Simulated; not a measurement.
Crystal: Ga2O3.

```xyz
10
Lattice="2.3179 1.2581 4.4743 -2.5510 1.4287 4.5492 0.0312 -3.0044 4.6137" Properties=species:S:1:pos:R:3 pbc="T T T"
Ga   -0.0777   -0.1081    4.8541
Ga   -0.0329   -0.0594    1.9775
Ga   -0.1181   -0.2075    8.7913
Ga   -0.1558   -0.2684   11.6644
O    -1.1324    1.2958    7.9375
O    -0.8006   -1.7461    8.0079
O     1.5577   -0.0994    7.9207
O     0.9209   -1.6026    5.6984
O     0.6070    1.4082    5.6278
O    -1.7774   -0.2001    5.7061
```

* Program: an electronic-structure code
* Task: relaxation of cell and atoms
* Functional: PBEsol
* Potentials or basis: built-in PAW
* Cutoff: 420 eV (not typed: the program's choice for these potentials)
* k mesh: 7 × 7 × 6
* Occupations: fermi-dirac, width 0.05 eV
* Spin: no spin polarisation

At the start: volume 9.60 Å³/atom.

Q: How do energy, volume and symmetry change on relaxing?

A: It ends after 9 steps and the volume is 9.71 Å³/atom (+1.1 %); space group R-3c (No. 167, to 0.05 Å).

The path:
```tsv
step	energy change (eV)	largest force (eV/Å)	volume (Å³)
1	0.0000	0.9515	96.04
2	-0.3149	0.6077	96.78
3	-0.3970	0.0140	97.00
4	-0.3976	0.0031	96.95
5	-0.4206	0.0055	96.95
6	-0.4212	0.0010	97.07
7	-0.4221	0.0008	97.07
8	-0.4221	0.0002	97.07
9	-0.4221	0.0002	97.07
```

Final structure:
```yaml
crystal:
  lattice:
    - [2.50003, 1.44325, 4.48298]
    - [-2.50031, 1.44331, 4.48293]
    - [-0.00009, -2.88717, 4.48290]
  atoms:
    - { symbol: Ga, position: [0.35570, 0.35570, 0.35570] }
    - { symbol: Ga, position: [0.14430, 0.14430, 0.14430] }
    - { symbol: Ga, position: [0.64430, 0.64430, 0.64429] }
    - { symbol: Ga, position: [0.85570, 0.85570, 0.85570] }
    - { symbol: O, position: [0.55279, 0.94722, 0.25000] }
    - { symbol: O, position: [0.25000, 0.55279, 0.94722] }
    - { symbol: O, position: [0.94721, 0.25000, 0.55278] }
    - { symbol: O, position: [0.44721, 0.05278, 0.75000] }
    - { symbol: O, position: [0.75000, 0.44722, 0.05279] }
    - { symbol: O, position: [0.05279, 0.75000, 0.44722] }
```

Caveat: the plane-wave basis is chosen anew once the cell has moved, so the energies of steps on either side of that aren't comparable; the pressure holds a Pulay correction of +0.9 GPa for the finite cutoff; the PAW data sets come from PBE, with cores solved anew for the run's functional, which leaves a small shift of forces and pressure.

Run time: the PBEsol cell relaxation behind this (10 atoms in its input) took 2 min of wall time on 4 threads of Intel Xeon Platinum 8488C (Sapphire Rapids), with a peak memory of 0.93 GiB. Command: `dft run input.yaml --threads 4 --pin off --max-ram 11264MiB --backend cpu --events-out ev --progress --plain --runs-dir out`. The host was shared with other jobs. The program was a development build.
